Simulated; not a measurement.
# A series in volume ratio on LaC₂

All results are calculated. Plane-wave density functional theory, PAW datasets, Gaussian smearing 0.05 eV: equation of state, the given zero-pressure cell scaled in volume with shape and atoms relaxed.

The cell before it is scaled or strained (space group Immm, No. 71):
```
CELL_PARAMETERS angstrom
-2.03470 2.46850 2.76490
2.03470 -2.46850 2.76490
2.03470 2.46850 -2.76490
ATOMIC_POSITIONS crystal
C 0.63070 0.50000 0.13070
C 0.36930 0.50000 0.86930
La 0.00000 0.00000 0.00000
```

Settings of every row: functional BLYP; exact exchange fraction 0; fraction rule fixed; exchange screening 0 Å⁻¹; dispersion none; spin treatment none; moment partition spheres; spin axis none; wave cutoff 420 eV; k mesh 8x8x8.

Atom hubbard u: 0 on all atoms.

Limits: no spin-orbit coupling, which matters for these elements; the cell comes from a prototype or a list of computed structures and needn't be the stable phase.

| row | volume ratio | V (Å³/atom) | energy above given cell (meV per atom) | pressure (GPa) |
| --- | --- | --- | --- | --- |
| 1 | 0.96 | 17.775 | 7.73 | 3.49 |
| 2 | 0.98 | 18.146 | ? | ? |
| 3 | 1 | 18.516 | 0 | -0.01 |
| 4 | 1.02 | 18.886 | 1.78 | -1.49 |
| 5 | 1.04 | 19.257 | 6.8 | -2.8 |

Question: what energy above given cell and pressure should row 2 give?

Worked fit of energy above given cell. Take u = (V_r/V)^(2/3) − 1 with V_r = 18.701 Å³ an atom, which is twice the finite (Eulerian) strain; such expansions in the strain, on which the Birch-Murnaghan equation of state is built, carry the rest volume and the bulk modulus. The shown rows have u = 0.03444, 0.00665, -0.00654, -0.01934. Least squares give energy above given cell = 0.459 − 134.23 × u + 10025.9 × u² meV per atom; a straight line predicts inner rows, each left out in turn, worse (root mean square 4.4 against 0.028 meV per atom). The rows lie off it by 0.00, -0.01, 0.01, -0.01. Its lowest point lies at u = 0.0067, or V = 18.51 Å³ an atom, and the curvature there gives the bulk modulus with shape and atoms relaxed, B = (4/9)(1 + u)² E″(u)/V = 78.2 GPa. The withheld row has u = 0.02029, so the fit gives 0.459 − 134.23 × (0.02029) + 10025.9 × (0.02029)² = 1.86 meV per atom.

The calculation gave 1.86 meV per atom. The fit meets it to the printed digit.

Worked fit of pressure. Take u = (V_r/V)^(2/3) − 1 with V_r = 18.701 Å³ an atom, which is twice the finite (Eulerian) strain; such expansions in the strain, on which the Birch-Murnaghan equation of state is built, carry the rest volume and the bulk modulus. The shown rows have u = 0.03444, 0.00665, -0.00654, -0.01934. Least squares give pressure = −0.771 + 111.73 × u + 348.5 × u² GPa; a straight line predicts inner rows, each left out in turn, worse (root mean square 0.15 against 0.0068 GPa). All shown rows lie on it to the printed digit. The pressure vanishes at u = 0.0068, or V = 18.51 Å³ an atom, and there the bulk modulus with shape and atoms relaxed is B = −V dP/dV = (2/3)(1 + u) dP/du = 78.2 GPa. The withheld row has u = 0.02029, so the fit gives −0.771 + 111.73 × (0.02029) + 348.5 × (0.02029)² = 1.64 GPa.

The calculation gave 1.64 GPa. The fit meets it to the printed digit.

Run times: 5 of the runs behind this (BLYP fixed-volume relaxation; inputs of 3 atoms) took 6.2 to 7.8 s of wall time each (median 7.5 s), on 4 threads of Arm Neoverse V1. Launch command: `dft run input.yaml --threads 4 --pin off --max-ram 6144MiB --backend cpu --events-out ev --progress --plain --runs-dir out`. The hosts were shared with other jobs. The program was a development build.
